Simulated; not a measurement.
GdTl (Pm-3m); volume scaled by 0.76.

```
CELL_PARAMETERS angstrom
3.48019 0.00000 0.00000
0.00000 3.48019 0.00000
0.00000 0.00000 3.48019
ATOMIC_POSITIONS crystal
Gd 0.00000 0.00000 0.00000
Tl 0.50000 0.50000 0.50000
```

The reference geometry is a structure from the Materials Project; nothing is relaxed.

Functional, mesh and filling: PBE, 8×8×8 k mesh, Fermi–Dirac smearing of 0.08 eV. LAPW is all-electron LAPW. Site moments are integrated in spheres about the atoms. Start moments (μB): Gd1 7.

The self-consistent cycle went as follows.

```
iteration  Harris–Foulkes energy less the last (meV)  density residual (eV)  M (μB)  ∫|m| (μB)
        1                                   -215.939                1.3e-01  7.1480     7.1838
        2                                     30.906                3.0e-02  7.1599     7.2041
        3                                     44.550                9.2e-03  7.1788     7.2279
        4                                     21.208                3.6e-03  7.2017     7.2541
        5                                     12.361                1.5e-03  7.2178     7.2718
        6                                      1.695                1.4e-04  7.2467     7.3028
        7                                      0.030                4.1e-05  7.2655     7.3224
        8                                      0.007                6.4e-06  7.2666     7.3233
        9                                      0.001                1.5e-06  7.2667     7.3233
       10                                      0.000                1.9e-07  7.2671     7.3238
       11                                      0.000                3.8e-08  7.2672     7.3238
       12                                      0.000                5.3e-09  7.2672     7.3238
```

Site moments (μB): Gd1 7.14, Tl2 -0.01. Cell moment 7.27 μB.

Without U a semilocal functional puts the f levels too near the Fermi level, which can change moments and the order of magnetic states; site and cell moments are spin moments. Spin–orbit coupling is left out although heavy atoms are present. With open f shells a run can end in a state that isn't the lowest. The magnetic state is the one that this cell and start allow. It needn't be the compound's measured order, which may need a larger cell or be absent.

Cost: the run behind this (2 atoms in its input) took 44 s of wall time on one thread of Arm Neoverse V2, with a peak memory of 0.51 GiB. Command: `dft run input.yaml --threads 1 --pin off --max-ram 3072MiB --backend cpu --events-out ev --progress --plain --runs-dir out`. The host was shared, so the time is rough. The program was a development build.
